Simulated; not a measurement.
# K2Te: the band gap up the ladder of functionals

The task here is to estimate one member of a computed series from the others.

Code: an electronic-structure code. PAW datasets, plane waves. Computed at 0 K without zero-point motion; spin polarisation is off.

**The structure to begin with**

The cell was relaxed beforehand with r2SCAN.

The symmetry is Fm-3m (No. 225, cubic); a = 8.182 Å in the conventional setting, 45.64 Å³ an atom. Around K lie 4 Te at 3.54 Å; around Te lie 8 K at 3.54 Å.

Structure file:

```
CELL_PARAMETERS angstrom
0.00000 4.09085 4.09085
4.09085 0.00000 4.09085
4.09085 4.09085 0.00000
ATOMIC_POSITIONS crystal
K 0.75000 0.75000 0.75000
K 0.25000 0.25000 0.25000
Te 0.00000 0.00000 0.00000
```

The first run:

The input, input.yaml:

```yaml
crystal:
  lattice:
    - [0.0, 4.0908499091, 4.0908499091]
    - [4.0908499091, 0.0, 4.0908499091]
    - [4.0908499091, 4.0908499091, 0.0]
  atoms:
    - { symbol: K, position: [0.75, 0.75, 0.75] }
    - { symbol: K, position: [0.25, 0.25, 0.25] }
    - { symbol: Te, position: [0.0, 0.0, 0.0] }
kpoints:
  mp_grid: { grid: [6, 6, 6] }
  band_path:
    path:
      - [[0.0, 0.0, 0.0], [0.5, 6.81162018269e-36, 0.5], [0.625, 0.25, 0.625]]
      - [[0.375, 0.375, 0.75], [0.0, 0.0, 0.0], [0.5, 0.5, 0.5], [0.5, 0.25, 0.75], [0.5, 6.81162018269e-36, 0.5]]
    npoints: 10
hamiltonian:
  xc: pbe
scf:
  occupations: { method: fermi_dirac, width: 0.02 }
  n_extra_bands: 4
output:
  forces: true
  stress: true
  eigenvalues: true
```

Run with:

```
$ dft run input.yaml --threads 2 --pin off --max-ram 29491MiB --backend cpu --events-out ev --progress --plain --runs-dir out
```

Steps of the session up to this table: Band structure with PBE; Single point with r2SCAN; HSE06 at the same geometry; PBE+SOC; PBE0; LDA; Quasiparticle levels, G0W0@PBE; G0W0 on PBE; DDH-PBE0; Single point with HSE06+SOC; LC-ωPBE; Hartree-Fock.

One table of the session follows, with a row left open; its other results are not shown here.

| level | gap (eV) |
| --- | --- |
| PBE | 2.18 |
| r2SCAN | 2.59 |
| HSE06 | 2.94 |
| PBE+SOC | 1.97 |
| PBE0 | 3.60 |
| LDA | ? |
| G0W0@PBE (408 empty bands) | 3.57 |
| G0W0@PBE (1014 empty bands) | 3.62 |
| DDH-PBE0 | 3.82 |
| HSE06+SOC | 2.71 |
| LC-ωPBE | 7.39 |
| Hartree-Fock | 7.99 |

Estimate the missing values for LDA.

The run gave: gap (eV): 1.94. In the column «gap (eV)» it is the lowest.

Meshes: PBE 6×6×6, r2SCAN 6×6×6, HSE06 4×4×4, PBE+SOC 6×6×6, PBE0 4×4×4, LDA 6×6×6, DDH-PBE0 4×4×4, HSE06+SOC 4×4×4, LC-ωPBE 4×4×4, Hartree-Fock 4×4×4.

What this shows: The gap runs from 1.94 eV (LDA) to 7.99 eV (Hartree-Fock). PBE reaches 60 % of the G0W0@PBE value, and r2SCAN 72 %. PBE0 lies 0.66 eV above HSE06, which differs from it by screening the long-range exchange. Hartree-Fock lies above G0W0@PBE by 4.4 eV. G0W0 values are finite-basis, finite-mesh values.

Limits of these values: Warnings in the runs' records: stress scf threshold loose, stress exchange threshold loose.

Cost: 12 timed runs behind this (inputs of 3 atoms) took 1.6 to 77 s of wall time each (median 21 s), on 2 threads of AMD EPYC 7R13 (Zen 3), plus one NVIDIA H100 GPU for 9 of the runs. For example: LDA single point, 1.6 s on 2 threads; PBE band structure, 2.8 s on 2 threads; r2SCAN single point, 3.8 s on 2 threads; HSE06 single point, 20 s on one NVIDIA H100 GPU, with 2 threads; LC-wPBE single point, 26 s on one NVIDIA H100 GPU, with 2 threads; PBE0 single point, 30 s on one NVIDIA H100 GPU, with 2 threads. The times give a sense of scale, and aren't a controlled comparison. The hosts were shared, so the times are rough. The program was a development build.
